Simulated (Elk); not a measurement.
Momentum density of CdAg (Amm2)

```xyz
2
Lattice="4.7595 0.0000 0.0000 0.0000 1.4754 2.7002 0.0000 -1.4754 2.7002" Properties=species:S:1:pos:R:3 pbc="T T T"
Cd    2.3798    0.0000    3.5673
Ag    0.0000    0.0000    1.8331
```

Level of theory, where no other is named: LDA, all-electron APW+lo in Elk 11.2.3 with local patches, scalar-relativistic. k mesh 6×10×10, Fermi-Dirac smearing of 0.054 eV, RKmax 7.5. Cell and positions are as listed in the database, not relaxed. This phase needn't be the one found at ambient conditions.

The momentum density of the 37 electrons in bands (cores left out) is summed up to 8 bohr⁻¹ and integrated over planes: J(p) = ∬ ρ(p) d²p⊥, in electrons a cell per bohr⁻¹, impulse approximation, no correlation correction.

What are the directional profiles (Cartesian directions)?

```tsv
p (bohr⁻¹)	J[x]	J[y]	J[z]
0.00	11.095	11.174	11.158
0.25	10.875	10.812	10.834
0.50	9.752	9.679	9.745
0.75	8.116	8.112	8.100
1.00	7.263	7.300	7.236
1.25	6.266	6.343	6.255
1.50	5.163	5.198	5.218
1.75	4.163	4.048	4.138
2.00	3.186	3.156	3.183
2.25	2.407	2.452	2.438
2.50	1.807	1.836	1.792
2.75	1.290	1.323	1.306
3.00	0.934	0.912	0.936
3.25	0.678	0.661	0.668
3.50	0.478	0.484	0.485
3.75	0.352	0.357	0.351
4.00	0.263	0.264	0.263
```

How many electrons have |p| along the first direction under 4 bohr⁻¹?

Twice the area under J[x] is 34.20 (the cutoff trims the planes, and the coarse grid in p adds an error of a per cent or so) of 37; the rest lies at higher momentum, in the tails that orthogonality to the cores and any tightly bound shells give, or beyond the cutoff.

Known limits: this read-out of Elk was held against a second program or published values on a few crystals only; momentum cutoff trims the tails of tight shells; anisotropy of a metal carries mesh noise.

The Elk run behind this (2 atoms in its input, one SCF iteration) took 6.7 min (wall time) on one thread of Arm Neoverse N1. The command was `OMP_NUM_THREADS=1 elk`. The host was shared with other jobs, which can slow a run.
